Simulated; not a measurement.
SrHI:

```
I Sr H
1.0
     4.37100    0.00000    0.00000
     0.00000    4.37100    0.00000
     0.00000    0.00000    8.45000
I Sr H
2 2 2
Cartesian
  2.1855 0.0000 2.5350
  0.0000 2.1855 5.9150
  2.1855 0.0000 6.7600
  0.0000 2.1855 1.6900
  2.1855 2.1855 0.0000
  0.0000 0.0000 0.0000
```

Base run:

| Property | Result |
| --- | --- |
| Program | unnamed code |
| Functional | PBE0 |
| Potentials or basis | built-in PAW |
| Cutoff | 420 eV |
| Density cutoff | 1680 eV |
| k mesh | 4 × 4 × 2 |
| Occupations | fixed |
| Spin | no spin polarisation |

Its results: band gap on the k mesh 3.81 eV, direct; largest force 1.848 eV/Å.

Q: The run is repeated on the same cell with these changes: functional from PBE0 to HSE06; level from pbe0 to hse06. What comes out?

A: Band gap on the k mesh 3.11 eV, direct; largest force 1.844 eV/Å.

Caveats: spin-orbit coupling is left out, which moves the levels of the heavy elements; the PAW data sets come from PBE, with cores solved anew for the run's functional, which leaves a small shift of forces and pressure; forces of over 1 eV/Å show positions far from the minimum, so gaps and moduli don't describe the material at rest.

Not every run made on this cell is shown here.

Wall time of the runs with 6 atoms in the input: PBE0 band structure, 24 s; HSE06 band structure, 24 s. They ran on one NVIDIA H100 GPU, with 2 threads of AMD EPYC 7R13 (Zen 3). The times give a sense of scale, and aren't a controlled comparison. The hosts were shared, and the program was a development build.
